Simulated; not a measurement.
A relaxation computed with an electronic-structure code, from input to last step.

```yaml
crystal:
  lattice:
    - [4.5884907699, 0.0, 0.0]
    - [0.0, 4.5884907699, 0.0]
    - [0.0, 0.0, 4.5884907699]
  atoms:
    - { symbol: Co, position: [0.135791298, 0.135791298, 0.135791298] }
    - { symbol: Co, position: [0.364208702, 0.864208702, 0.635791298] }
    - { symbol: Co, position: [0.635791298, 0.364208702, 0.864208702] }
    - { symbol: Co, position: [0.864208702, 0.635791298, 0.364208702] }
    - { symbol: Ge, position: [0.8394235157, 0.8394235157, 0.8394235157] }
    - { symbol: Ge, position: [0.6605764843, 0.1605764843, 0.3394235157] }
    - { symbol: Ge, position: [0.3394235157, 0.6605764843, 0.1605764843] }
    - { symbol: Ge, position: [0.1605764843, 0.3394235157, 0.6605764843] }
basis:
  ecutwfc: 420
kpoints:
  mp_grid: { grid: [8, 8, 8] }
hamiltonian:
  xc: pbe
scf:
  occupations: { method: gaussian, width: 0.1 }
output:
  forces: true
  stress: true
  eigenvalues: true
relax:
  adjacent_minimum: "off"
  f_tol: 0.01
  max_steps: 30
```

```bash
dft run input.yaml --threads 2 --pin off --max-ram 5120MiB --backend cpu --events-out ev --progress --plain --runs-dir out
```

Method: DFT PBE, scalar-relativistic, plane waves, PAW.

The volume is held at 0.97 times that of the relaxed cell.

Of 7 frames 7 are shown, positions in Å and forces in eV/Å; the SCF threshold varies from step to step. The mark taken_back stands on steps that the optimiser undid. Spin polarisation was left out; whether the Co atoms would carry moments isn't shown by this run.

```xyz
8
Lattice="4.5885 0.0000 0.0000 0.0000 4.5885 0.0000 0.0000 0.0000 4.5885" Properties=species:S:1:pos:R:3:forces:R:3 pbc="T T T" step=1 free_energy_over_end_meV_per_atom=0.74
Co    0.6231    0.6231    0.6231    0.0669    0.0669    0.0669
Co    1.6712    3.9654    2.9173   -0.0669   -0.0669    0.0669
Co    2.9173    1.6712    3.9654    0.0669   -0.0669   -0.0669
Co    3.9654    2.9173    1.6712   -0.0669    0.0669   -0.0669
Ge    3.8517    3.8517    3.8517    0.0307    0.0307    0.0307
Ge    3.0310    0.7368    1.5574   -0.0307   -0.0307    0.0307
Ge    1.5574    3.0310    0.7368    0.0307   -0.0307   -0.0307
Ge    0.7368    1.5574    3.0310   -0.0307    0.0307   -0.0307
8
Lattice="4.5885 0.0000 0.0000 0.0000 4.5885 0.0000 0.0000 0.0000 4.5885" Properties=species:S:1:pos:R:3:forces:R:3 pbc="T T T" step=2 free_energy_over_end_meV_per_atom=0.45
Co    0.6259    0.6259    0.6259    0.0529    0.0529    0.0529
Co    1.6684    3.9626    2.9201   -0.0529   -0.0529    0.0529
Co    2.9201    1.6684    3.9626    0.0529   -0.0529   -0.0529
Co    3.9626    2.9201    1.6684   -0.0529    0.0529   -0.0529
Ge    3.8528    3.8528    3.8528    0.0210    0.0210    0.0210
Ge    3.0300    0.7357    1.5585   -0.0210   -0.0210    0.0210
Ge    1.5585    3.0300    0.7357    0.0210   -0.0210   -0.0210
Ge    0.7357    1.5585    3.0300   -0.0210    0.0210   -0.0210
8
Lattice="4.5885 0.0000 0.0000 0.0000 4.5885 0.0000 0.0000 0.0000 4.5885" Properties=species:S:1:pos:R:3:forces:R:3 pbc="T T T" step=3 free_energy_over_end_meV_per_atom=0.01
Co    0.6369    0.6369    0.6369   -0.0047   -0.0047   -0.0047
Co    1.6574    3.9516    2.9311    0.0047    0.0047   -0.0047
Co    2.9311    1.6574    3.9516   -0.0047    0.0047    0.0047
Co    3.9516    2.9311    1.6574    0.0047   -0.0047    0.0047
Ge    3.8545    3.8545    3.8545    0.0130    0.0130    0.0130
Ge    3.0283    0.7340    1.5602   -0.0130   -0.0130    0.0130
Ge    1.5602    3.0283    0.7340    0.0130   -0.0130   -0.0130
Ge    0.7340    1.5602    3.0283   -0.0130    0.0130   -0.0130
8
Lattice="4.5885 0.0000 0.0000 0.0000 4.5885 0.0000 0.0000 0.0000 4.5885" Properties=species:S:1:pos:R:3:forces:R:3 pbc="T T T" step=4 free_energy_over_end_meV_per_atom=0.01 taken_back
Co    0.6360    0.6360    0.6360    0.0022    0.0022    0.0022
Co    1.6582    3.9524    2.9303   -0.0022   -0.0022    0.0022
Co    2.9303    1.6582    3.9524    0.0022   -0.0022   -0.0022
Co    3.9524    2.9303    1.6582   -0.0022    0.0022   -0.0022
Ge    3.8566    3.8566    3.8566   -0.0150   -0.0150   -0.0150
Ge    3.0261    0.7319    1.5624    0.0150    0.0150   -0.0150
Ge    1.5624    3.0261    0.7319   -0.0150    0.0150    0.0150
Ge    0.7319    1.5624    3.0261    0.0150   -0.0150    0.0150
8
Lattice="4.5885 0.0000 0.0000 0.0000 4.5885 0.0000 0.0000 0.0000 4.5885" Properties=species:S:1:pos:R:3:forces:R:3 pbc="T T T" step=5 free_energy_over_end_meV_per_atom=0.01
Co    0.6369    0.6369    0.6369   -0.0047   -0.0047   -0.0047
Co    1.6574    3.9516    2.9311    0.0047    0.0047   -0.0047
Co    2.9311    1.6574    3.9516   -0.0047    0.0047    0.0047
Co    3.9516    2.9311    1.6574    0.0047   -0.0047    0.0047
Ge    3.8545    3.8545    3.8545    0.0130    0.0130    0.0130
Ge    3.0283    0.7340    1.5602   -0.0130   -0.0130    0.0130
Ge    1.5602    3.0283    0.7340    0.0130   -0.0130   -0.0130
Ge    0.7340    1.5602    3.0283   -0.0130    0.0130   -0.0130
8
Lattice="4.5885 0.0000 0.0000 0.0000 4.5885 0.0000 0.0000 0.0000 4.5885" Properties=species:S:1:pos:R:3:forces:R:3 pbc="T T T" step=6 free_energy_over_end_meV_per_atom=0.01 taken_back
Co    0.6360    0.6360    0.6360    0.0022    0.0022    0.0022
Co    1.6582    3.9525    2.9303   -0.0022   -0.0022    0.0022
Co    2.9303    1.6582    3.9525    0.0022   -0.0022   -0.0022
Co    3.9525    2.9303    1.6582   -0.0022    0.0022   -0.0022
Ge    3.8566    3.8566    3.8566   -0.0150   -0.0150   -0.0150
Ge    3.0261    0.7319    1.5624    0.0150    0.0150   -0.0150
Ge    1.5624    3.0261    0.7319   -0.0150    0.0150    0.0150
Ge    0.7319    1.5624    3.0261    0.0150   -0.0150    0.0150
8
Lattice="4.5885 0.0000 0.0000 0.0000 4.5885 0.0000 0.0000 0.0000 4.5885" Properties=species:S:1:pos:R:3:forces:R:3 pbc="T T T" step=7 free_energy_over_end_meV_per_atom=0.00
Co    0.6362    0.6362    0.6362    0.0000    0.0000    0.0000
Co    1.6581    3.9523    2.9304    0.0000    0.0000    0.0000
Co    2.9304    1.6581    3.9523    0.0000    0.0000    0.0000
Co    3.9523    2.9304    1.6581    0.0000    0.0000    0.0000
Ge    3.8554    3.8554    3.8554    0.0001    0.0001    0.0001
Ge    3.0273    0.7330    1.5612   -0.0001   -0.0001    0.0001
Ge    1.5612    3.0273    0.7330    0.0001   -0.0001   -0.0001
Ge    0.7330    1.5612    3.0273   -0.0001    0.0001   -0.0001
```

Time: 2.1 min on 2 threads of Intel(R) Xeon(R) Platinum 8259CL CPU @ 2.50GHz (Skylake/Cascade Lake), with other jobs on the host, peak memory 0.61 GiB.